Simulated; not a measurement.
# How much do the gradients of Al2S3O12 depend on the method?

Cell: a structure deposited in the COD whose atoms were relaxed with PBE, the cell held.

Space group R-3:H (No. 148); a = 8.0320, c = 21.3600 Å, γ = 120.00°.

```
site  Wyckoff  site symmetry       x       y       z
 Al1       6c             3.  0.0000  0.0000  0.8573
 Al3       6c             3.  0.0000  0.0000  0.6482
   S      18f              1  0.6211  0.9564  0.4161
 O11      18f              1  0.1995  0.1912  0.8089
 O17      18f              1  0.6972  0.1649  0.4223
 O23      18f              1  0.7803  0.9189  0.4026
 O29      18f              1  0.1430  0.2207  0.6983
```

One atom of each set is listed; the run and its k-mesh use a cell of 34 atoms with edges of 8.50, 8.50, 8.50 Å.

First run. Computed with an electronic-structure code: DFT, PBE, plane waves and PAW, scalar-relativistic, 420 eV cutoff, Γ-centred 4×4×4 k-points, Fermi–Dirac smearing 0.02 eV.

```tsv
site	V_zz (10²¹ V/m²)	η
Al1	-0.16	0.00
Al3	0.090	0.00
S	1.49	0.53
O11	15.16	0.09
O17	14.68	0.24
O23	15.05	0.12
O29	14.79	0.11
```

Second run. The same atoms and settings, except that the functional is r2SCAN and the cutoff is 500 eV.

Question: What does the second run give?

Answer: 

| site | V_zz | η | change of V_zz |
| --- | --- | --- | --- |
| Al1 | -0.16 | 0.00 | 0.00 |
| Al3 | 0.090 | 0.00 | 0.00 |
| S | 1.49 | 0.56 | 0.00 |
| O11 | 15.52 | 0.10 | +0.36 |
| O17 | 15.09 | 0.25 | +0.41 |
| O23 | 15.47 | 0.11 | +0.42 |
| O29 | 15.21 | 0.10 | +0.42 |

The largest change of V_zz is on O23, from 15.05 to 15.47. In per cent, |V_zz| changes by 0 on S, +2 to +3 on O (all sites that start above 0.5).

The database positions were far from equilibrium, so the relaxed structure may not be the compound's real one.
For the second run: The largest force is 0.6 eV/Å, so the atoms aren't at the calculated equilibrium and relaxing them would move these values. With these PAW files V_zz is typically within 2 to 3 % of all-electron values, but misses above 10 % occur on Al.

Cost: of two timed runs behind this (inputs of 34 atoms), the shorter took 74 s of wall time and the longer 3.1 min, on one thread of Intel Xeon 6975P-C (Granite Rapids). Launch command: `dft run input.yaml --threads 1 --pin off --max-ram 3072MiB --backend cpu --events-out ev --progress --plain --runs-dir out`. The hosts were shared with other jobs. The program was a development build.
